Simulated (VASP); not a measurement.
# BaCo2As2 (I4/mmm) in VASP: further runs

The runs below take BaCo2As2 through single point, with PBE.

Everything below comes from runs of VASP 6.6.1. Logs are shortened: lines on timing, memory, paths and dates and some standing lists are left out, and cuts for length are marked.

### Step 1. The crystal as given

It takes space group I4/mmm (No. 139, tetragonal). The conventional cell has a = 4.002 Å, b = 4.002 Å, c = 12.391 Å, α = 90.00°, β = 90.00°, γ = 90.00°. Ba (site symmetry 4/mmm) has 8 As at 3.43 Å and 8 Co at 3.69 Å as nearest neighbours. Around Co (site symmetry -4m2) lie 4 As at 2.31 Å. As (site symmetry 4mm) is surrounded by 4 Co at 2.31 Å.

The cell is a database's computed one.

### Step 2. Single point, PBE, collinear spin, typed start

INCAR reads:

```
PREC     = Accurate       # precision mode
ENCUT    = 520            # plane-wave cutoff, eV
EDIFF    = 1E-6           # SCF threshold, eV
ISMEAR   = 0              # smearing method
SIGMA    = 0.1            # smearing width, eV
LREAL    = False          # projectors in reciprocal space
LASPH    = True           # aspherical terms in the spheres
NELM     = 150            # most SCF steps
ALGO     = Fast           # electronic algorithm
ISIF     = 2              # what is computed and relaxed
LWAVE    = False          # write WAVECAR
LCHARG   = False          # write CHGCAR
ISPIN    = 2              # spin polarisation
MAGMOM   = 0 3 3 0 0      # initial moments
LORBIT   = 11             # projections on sites
LMAXMIX  = 4              # l up to which the mixer works
GGA      = PE             # functional
NBANDS   = 31             # bands
```

KPOINTS reads:

```
Automatic mesh
0
Gamma
  6 6 6
```

POSCAR reads:

```
BaCo2As2
1.0
   -2.0009678431      2.0009678431      6.1956056272
    2.0009678431     -2.0009678431      6.1956056272
    2.0009678431      2.0009678431     -6.1956056272
Ba Co As
1 2 2
Direct
    0.0000000000      0.0000000000      0.0000000000
    0.7500000000      0.2500000000      0.5000000000
    0.2500000000      0.7500000000      0.5000000000
    0.6570818800      0.6570818800      0.0000000000
    0.3429181200      0.3429181200      0.0000000000
```

Potentials or basis: VASP PAW PBE potentials, release 64 (Ba_sv, Co, As).

On the command line:

```bash
$ cat potpaw_PBE.64/Ba_sv/POTCAR potpaw_PBE.64/Co/POTCAR potpaw_PBE.64/As/POTCAR > POTCAR
$ mpirun -np 1 vasp_std > vasp.out
```

OUTCAR:

```text
PREC = Accurate
   ENCUT = 520
   EDIFF = 1E-6
   ISMEAR = 0
   LREAL = False
   LASPH = True
   NELM = 150
   ISIF = 2
   ISPIN = 2
   LORBIT = 11
   GGA = PE

 ion  position               nearest neighbor table
   1  0.000  0.000  0.000-   4 3.43   5 3.43   4 3.43   5 3.43   4 3.43   5 3.43   5 3.43   4 3.43
                             2 3.69   3 3.69   2 3.69   3 3.69   2 3.69   2 3.69   3 3.69   3 3.69
   2  0.750  0.250  0.500-   5 2.31   4 2.31   5 2.31   4 2.31   3 2.83   3 2.83   3 2.83   3 2.83
                             1 3.69   1 3.69   1 3.69   1 3.69
   3  0.250  0.750  0.500-   5 2.31   4 2.31   5 2.31   4 2.31   2 2.83   2 2.83   2 2.83   2 2.83
                             1 3.69   1 3.69   1 3.69   1 3.69
   4  0.657  0.657  0.000-   3 2.31   2 2.31   2 2.31   3 2.31   1 3.43   1 3.43   1 3.43   1 3.43

   5  0.343  0.343  0.000-   2 2.31   3 2.31   3 2.31   2 2.31   1 3.43   1 3.43   1 3.43   1 3.43

  LATTYP: Found a body centered tetragonal cell.
 ALAT       =     4.0019356862
 C/A-ratio  =     3.0963044452

  Lattice vectors:

 A1 = (  -2.0009678431,   2.0009678431,   6.1956056272)
 A2 = (   2.0009678431,  -2.0009678431,   6.1956056272)
 A3 = (   2.0009678431,   2.0009678431,  -6.1956056272)

Analysis of symmetry for initial positions (statically):
=====================================================================
 Subroutine PRICEL returns:
 Original cell was already a primitive cell.

 Routine SETGRP: Setting up the symmetry group for a
 body centered tetragonal supercell.

 Subroutine GETGRP returns: Found 16 space group operations
 (whereof 16 operations were pure point group operations)
 out of a pool of 16 trial point group operations.

The static configuration has the point symmetry D_4h.

Analysis of symmetry for dynamics (positions and initial velocities):
=====================================================================
 Subroutine PRICEL returns:
 Original cell was already a primitive cell.

 Routine SETGRP: Setting up the symmetry group for a
 body centered tetragonal supercell.

 Subroutine GETGRP returns: Found 16 space group operations
 (whereof 16 operations were pure point group operations)
 out of a pool of 16 trial point group operations.

The dynamic configuration has the point symmetry D_4h.

Analysis of structural, dynamic, and magnetic symmetry:
=====================================================================
 Subroutine PRICEL returns:
 Original cell was already a primitive cell.

 Routine SETGRP: Setting up the symmetry group for a
 body centered tetragonal supercell.

 Subroutine GETGRP returns: Found 16 space group operations
 (whereof 16 operations were pure point group operations)
 out of a pool of 16 trial point group operations.

The overall configuration has the point symmetry D_4h.

 Subroutine INISYM returns: Found 16 space group operations
 (whereof 16 operations are pure point group operations),
 and found     1 'primitive' translations

----------------------------------------------------------------------------------------

                                     Primitive cell

  volume of cell :      99.2257

  direct lattice vectors                    reciprocal lattice vectors
    -2.000967843  2.000967843  6.195605627     0.000000000  0.249879078  0.080702361
     2.000967843 -2.000967843  6.195605627     0.249879078  0.000000000  0.080702361
     2.000967843  2.000967843 -6.195605627     0.249879078  0.249879078  0.000000000

  length of vectors
     6.811260801  6.811260801  6.811260801     0.262587937  0.262587937  0.353382381

  position of ions in fractional coordinates (direct lattice)
     0.000000000  0.000000000  0.000000000
     0.750000000  0.250000000  0.500000000
     0.250000000  0.750000000  0.500000000
     0.657081880  0.657081880  0.000000000
     0.342918120  0.342918120  0.000000000

  ion indices of the primitive-cell ions
   primitive index   ion index
                 1           1
                 2           2
                 3           3
                 4           4
                 5           5

----------------------------------------------------------------------------------------

 KPOINTS: Automatic mesh

Automatic generation of k-mesh.
 Grid dimensions read from file:
 generate k-points for:    6    6    6

 Generating k-lattice:

  Cartesian coordinates                     Fractional coordinates (reciprocal lattice)
     0.000000000  0.041646513  0.013450393     0.166666667  0.000000000  0.000000000
     0.041646513  0.000000000  0.013450393     0.000000000  0.166666667  0.000000000
     0.041646513  0.041646513  0.000000000     0.000000000  0.000000000  0.166666667

  Length of vectors
     0.043764656  0.043764656  0.058897064

  Shift w.r.t. Gamma in fractional coordinates (k-lattice)
     0.000000000  0.000000000  0.000000000

 Subroutine IBZKPT returns following result:
 ===========================================

 Found     30 irreducible k-points:

 Following reciprocal coordinates:
            Coordinates               Weight
  0.000000  0.000000  0.000000      1.000000
  0.166667 -0.000000  0.000000      8.000000
  0.333333 -0.000000  0.000000      8.000000
  0.500000 -0.000000  0.000000      4.000000
  0.166667  0.166667  0.000000      8.000000
  0.333333  0.166667  0.000000     16.000000
[... 16 lines left out ...]
 -0.333333 -0.333333  0.166667      8.000000
 -0.166667 -0.333333  0.166667      8.000000
 [... further k-points ...]
   k-points           NKPTS =     30   k-points in BZ     NKDIM =     30   number of bands    NBANDS=     31
   number of dos      NEDOS =    301   number of ions     NIONS =      5
   total plane-waves  NPLWV = 157464
   dimension x,y,z NGX =    54 NGY =   54 NGZ =   54
   dimension x,y,z NGXF=   108 NGYF=  108 NGZF=  108
   ions per type =               1   2   2
   NGX,Y,Z   is equivalent  to a cutoff of  13.18, 13.18, 13.18 a.u.
   NGXF,Y,Z  is equivalent  to a cutoff of  26.36, 26.36, 26.36 a.u.
 SYSTEM =  unknown system
   PREC   = accura    normal or accurate (medium, high low for compatibility)
   ISTART =      0    job   : 0-new  1-cont  2-samecut
   ICHARG =      2    charge: 1-file 2-atom 10-const
   ISPIN  =      2    spin polarized calculation?
   LNONCOLLINEAR =      F non collinear calculations
   LSORBIT =      F    spin-orbit coupling
   LASPH  =      T    aspherical Exc in radial PAW
   ENCUT  =  520.0 eV  38.22 Ry    6.18 a.u.  12.66 12.66 12.66*2*pi/ulx,y,z
   NELM   =    150;   NELMIN=  2; NELMDL= -5     # of ELM steps
   EDIFF  = 0.1E-05   stopping-criterion for ELM
   LREAL  =      F    real-space projection
   EDIFFG = 0.1E-04   stopping-criterion for IOM
   NSW    =      0    number of steps for IOM
   IBRION =     -1    ionic relax: 0-MD 1-quasi-New 2-CG
   NFREE  =      0    steps in history (QN), initial steepest desc. (CG)
   ISIF   =      2    stress and relaxation
   ISYM   =      2    0-nonsym 1-usesym 2-fastsym
   POTIM  = 0.5000    time-step for ionic-motion
   TEBEG  =    0.0;   TEEND  =   0.0 temperature during run
   PSTRESS=    0.0 pullay stress
   NELECT =      38.0000    total number of electrons
   NUPDOWN=      -1.0000    fix difference up-down
   EMIN   =  10.00;   EMAX   =-10.00  energy-range for DOS
   EFERMI =   0.00;   METHOD = LEGACY
   ISMEAR =     0;   SIGMA  =   0.10  broadening in eV -4-tet -1-fermi 0-gaus
   EFERMI_NEDOS =   21; number of points for ismear=-14 and -15
   IALGO  =     68    algorithm
   IMIX   =      4    mixing-type and parameters
     AMIX     =   0.40;   BMIX     =  1.00
     AMIX_MAG =   1.60;   BMIX_MAG =  1.00
  volume/ion in A,a.u.               =      19.85       133.92
  Fermi-wavevector in a.u.,A,eV,Ry     =   1.188853  2.246606 19.230075  1.413371
  Thomas-Fermi vector in A             =   2.324973
   LORBIT       =     11    0 simple, 1 ext, 2 COOP (PROOUT), +10 PAW based schemes
   GGA     = PE    functional components
   LHFCALC =     F    Hartree Fock is set to
   AEXX    =    0.0000 exact exchange contribution
   IVDW    =     0    specifies the selected vdW correction
   LEPSILON=     F    determine dielectric tensor
   LRPA    =     F    only Hartree local field effects (RPA)
 spin polarized calculation
 RMM-DIIS sequential band-by-band and
 Gauss-broadening in eV      SIGMA  =   0.10
  energy-cutoff  :      520.00
  volume of cell :       99.23
 maximum number of plane-waves:      2727
 NGX is ok and might be reduce to    54
   NGX = 25   NGY = 25   NGZ = 25

 number of electron      38.0000003 magnetization       1.0803495

 Free energy of the ion-electron system (eV)
  ---------------------------------------------------
  ext. energy  EPLUGINS =         0.00000000
  ---------------------------------------------------
  free energy    TOTEN  =       -28.35972683 eV

  energy without entropy =      -28.34760329  energy(sigma->0) =      -28.35366506

 E-fermi :   6.0207     XC(G=0): -10.5272

 val. band max:        5.9919784146   @ k =  -0.3333   0.3333   0.1667
 cond. band min:       6.0515717540   @ k =   0.5000   0.5000   0.5000
 fundamental gap:      0.0595933395
 Fermi energy:         6.0207469186

 spin component 1

 k-point     1 :       0.0000    0.0000    0.0000
  band No.  band energies     occupation
      1     -22.1677      1.00000
      2      -7.6404      1.00000
      3      -7.1797      1.00000
      4      -7.1797      1.00000
      5      -6.6607      1.00000
      6      -4.5548      1.00000
[... 23 lines left out ...]
     30      10.9927      0.00000
     31      13.7344      0.00000

 k-point     2 :       0.1667   -0.0000    0.0000
  band No.  band energies     occupation
      1     -22.1531      1.00000
      2      -7.6113      1.00000
      3      -7.5008      1.00000
      4      -7.1585      1.00000
      5      -6.2782      1.00000
      6      -4.6830      1.00000
[... 740 lines left out ...]
 k-point    24 :      -0.1667   -0.3333    0.1667
  band No.  band energies     occupation
      1     -22.1529      1.00000
      2      -7.7507      1.00000
      3      -7.4677      1.00000
      4      -7.1585      1.00000
      5      -6.0498      1.00000
      6      -4.7958      1.00000
[... 23 lines left out ...]
     30      12.1501      0.00000
     31      13.3785      0.00000

 [... further k-points ...]

 spin component 2

 k-point     1 :       0.0000    0.0000    0.0000
  band No.  band energies     occupation
      1     -22.1607      1.00000
      2      -7.6390      1.00000
      3      -7.1675      1.00000
      4      -7.1675      1.00000
      5      -6.6558      1.00000
      6      -4.5473      1.00000
[... 23 lines left out ...]
     30      11.0273      0.00000
     31      13.7778      0.00000

 k-point     2 :       0.1667   -0.0000    0.0000
  band No.  band energies     occupation
      1     -22.1462      1.00000
      2      -7.6085      1.00000
      3      -7.4892      1.00000
      4      -7.1463      1.00000
      5      -6.2735      1.00000
      6      -4.6760      1.00000
[... 740 lines left out ...]
 k-point    24 :      -0.1667   -0.3333    0.1667
  band No.  band energies     occupation
      1     -22.1460      1.00000
      2      -7.7486      1.00000
      3      -7.4548      1.00000
      4      -7.1464      1.00000
      5      -6.0457      1.00000
      6      -4.7885      1.00000
[... 23 lines left out ...]
     30      12.1747      0.00000
     31      13.4278      0.00000

 [... further k-points ...]

------------------------ aborting loop because EDIFF is reached ----------------------------------------

  FORCE on cell =-STRESS in cart. coord.  units (eV):
  Direction    XX          YY          ZZ          XY          YZ          ZX
  --------------------------------------------------------------------------------------
  -------------------------------------------------------------------------------------
  Total        1.0504149      1.0504149      1.3677388      0.0000000      0.0000000      0.0000000
  in kB       16.9608453     16.9608453     22.0846115      0.0000000      0.0000000      0.0000000
  external PRESSURE =      18.6687674 kB  Pullay stress =       0.0000000 kB

 VOLUME and BASIS-vectors are now :
 -----------------------------------------------------------------------------
  energy-cutoff  :      520.00
  volume of cell :       99.23
      direct lattice vectors                 reciprocal lattice vectors
    -2.000967843  2.000967843  6.195605627     0.000000000  0.249879078  0.080702361
     2.000967843 -2.000967843  6.195605627     0.249879078  0.000000000  0.080702361
     2.000967843  2.000967843 -6.195605627     0.249879078  0.249879078  0.000000000

 POSITION                                       TOTAL-FORCE (eV/Angst)
 -----------------------------------------------------------------------------------
      0.00000      0.00000      0.00000        -0.000000     -0.000000     -0.000000
     -0.00000      2.00097      3.09780        -0.000000     -0.000000     -0.000000
      2.00097     -0.00000      3.09780        -0.000000     -0.000000      0.000000
      0.00000      0.00000      8.14204         0.000000      0.000000     -0.519603
      0.00000      0.00000      4.24917         0.000000      0.000000      0.519603
 -----------------------------------------------------------------------------------
    total drift:                               -0.000000      0.000000      0.000000

  FREE ENERGIE OF THE ION-ELECTRON SYSTEM (eV)
  ---------------------------------------------------
  free  energy   TOTEN  =       -28.3597268344 eV

  energy  without entropy=      -28.3476032898  energy(sigma->0) =      -28.35366506

 total charge

# of ion       s       p       d       tot
------------------------------------------
    1        2.008   5.594   0.354   7.956
    2        0.421   0.475   7.465   8.361
    3        0.421   0.475   7.465   8.361
    4        1.209   1.572   0.081   2.862
    5        1.209   1.572   0.081   2.862
--------------------------------------------------
tot          5.269   9.688  15.447  30.403

 magnetization (x)

# of ion       s       p       d       tot
------------------------------------------
    1        0.001   0.001   0.009   0.011
    2        0.009   0.001   0.522   0.532
    3        0.009   0.001   0.522   0.532
    4        0.000  -0.000  -0.002  -0.002
    5        0.000  -0.000  -0.002  -0.002
--------------------------------------------------
tot          0.020   0.002   1.048   1.070
```

It took 9.7 min on 1 thread of Intel Xeon Platinum 8488C (Sapphire Rapids), shared host; peak memory 0.59 GiB.

Results:

| Item | Value |
| --- | --- |
| Free energy | -28.3597 eV |
| Pressure | 1.9 GPa |
| Largest force | 0.520 eV/Å |
| Band gap on the k mesh | none (metal or under the smearing width) |
| Net moment | 1.08 μB per cell |
| Site moments | Ba +0.01; Co +0.53; As -0.00 μB |
| Valence electrons inside the program's atomic spheres | Ba 7.96; Co 8.36; As 2.86 |

Forces in eV/Å, atoms in the order of the input:
```
Ba   0.000  0.000  0.000
Co   0.000  0.000  0.000
Co   0.000  0.000  0.000
As   0.000  0.000 -0.520
As   0.000  0.000  0.520
```

Stress tensor (GPa, compression positive):
```
1.70 0.00 0.00
0.00 1.70 0.00
0.00 0.00 2.21
```

Caveat: the k mesh is coarse (spacing up to 0.37 Å⁻¹), so the values aren't converged. Spin-orbit coupling is left out, which matters for the levels of Ba.

(Part 1 of 2 ends here.)
